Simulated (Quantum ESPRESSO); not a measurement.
**TaC: band structure with AM05**

Crystal: TaC.

```xyz
2
Lattice="0.0000 2.2230 2.2230 2.2230 0.0000 2.2230 2.2230 2.2230 0.0000" Properties=species:S:1:pos:R:3 pbc="T T T"
Ta    0.0000    0.0000    0.0000
C     2.2230    2.2230    2.2230
```

| Item | Value |
| --- | --- |
| Program | Quantum ESPRESSO 7.5 |
| Task | band structure |
| Functional | AM05 |
| Potentials or basis | SG15 PBE 1.2 |
| Cutoff | 1197 eV |
| Density cutoff | 4789 eV |
| k mesh | 10 × 10 × 10 |
| Occupations | fermi-dirac, width 0.05 eV |
| Spin | no spin polarisation |
| Mixing beta | 0.5 |
| Most SCF iterations | 120 |
| SCF threshold | 4e-10 Ry |

```yaml
Pressure: -3.7 GPa
Band_gap_on_the_k_mesh: none (metal or under the smearing width)
```

Levels at the corners of the path, in eV from the Fermi level:
```tsv
point	band 13	band 14	band 15	band 16	band 17	band 18
Γ	-1.31	-1.31	-1.31	-0.39	-0.39	-0.39
X	-4.60	-4.59	-1.69	-1.69	2.75	4.25
W	-5.27	-4.99	-4.99	1.69	1.69	4.27
K	-5.92	-4.89	-3.78	-0.58	3.28	4.13
Γ	-1.31	-1.31	-1.31	-0.39	-0.39	-0.39
L	-8.80	-5.46	-5.46	2.84	2.84	3.81
U	-5.92	-4.89	-3.78	-0.58	3.28	4.13
W	-5.27	-4.99	-4.99	1.69	1.69	4.27
L	-8.80	-5.46	-5.46	2.84	2.84	3.81
K	-5.92	-4.89	-3.78	-0.58	3.28	4.13
U	-5.92	-4.89	-3.78	-0.58	3.28	4.13
X	-4.60	-4.59	-1.69	-1.69	2.75	4.25
```

Wall time 47 s on 1 thread of AMD EPYC 7B13 (Zen 3) (shared host), peak memory 0.09 GiB.

Caveat: the potentials were made for another functional, which shifts forces and pressure; spin-orbit coupling is left out, which moves the levels of the heavy elements.
